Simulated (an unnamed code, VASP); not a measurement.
# Two plane-wave programs on CuO

```
CELL_PARAMETERS angstrom
2.31296 -1.69024 0.00000
2.31296 1.69024 0.00000
-0.84892 0.00000 4.99106
ATOMIC_POSITIONS crystal
Cu 0.00320 0.49680 0.00000
Cu 0.49680 0.00320 0.50000
O 0.57140 0.40560 0.25370
O 0.40560 0.57140 0.75370
```

Change from the starting cell: volume scaled by 0.96.

Alike in both runs: task single point; functional PBE; k mesh 10 × 10 × 5; occupations fermi-dirac, width 0.05 eV; no spin polarisation.

|  | VASP | unnamed code |
| --- | --- | --- |
| version | VASP 6.6.1 | unnamed code |
| potentials or method | VASP PAW PBE potentials, release 64 (Cu, O) | unnamed-code PAW |
| plane-wave cutoff (eV) | 520 | 420 |
| valence electrons in the cell | 34 | 50 |

|  | VASP | unnamed code | unnamed code less VASP |
| --- | --- | --- | --- |
| gap on the k mesh at the Fermi level (eV) | none | none | - |
| pressure (GPa) | 14.9 | 14.1 | -0.78 |
| largest component of the traceless stress (GPa) | 3.06 | 2.94 | -0.114 |
| rms of the force components (eV/Å) | 0.504 | 0.489 | -0.0153 |

Atom by atom the forces differ by 0.026 eV/Å (rms over components). A gap of «none» marks a metal or a gap that the smearing closes. The two sets of potentials don't hold the same shells in valence.

Caveats: the run has no spin polarisation; semilocal functionals often make such compounds metallic where correlation or magnetic order opens a gap, which also shifts bond lengths; the pressure holds a Pulay correction of +0.7 GPa for the finite cutoff (unnamed code).

How long it took:

|  | VASP | unnamed code |
| --- | --- | --- |
| wall time | not given | 6.8 s |
| run on | 1 core | 2 threads |
| processor | Intel Xeon 6975P-C (Granite Rapids) | Intel Xeon Platinum 8259CL (Skylake/Cascade Lake) |
| launch command | `mpirun -np 1 vasp_std > vasp.out` | `dft run input.yaml --threads 2 --pin off --max-ram 5120MiB --backend cpu --events-out ev --progress --plain --runs-dir out` |

Each time is that of a single run on a host shared with other jobs, which can slow it. A run may also have computed things that aren't shown. The unnamed code was a development build.
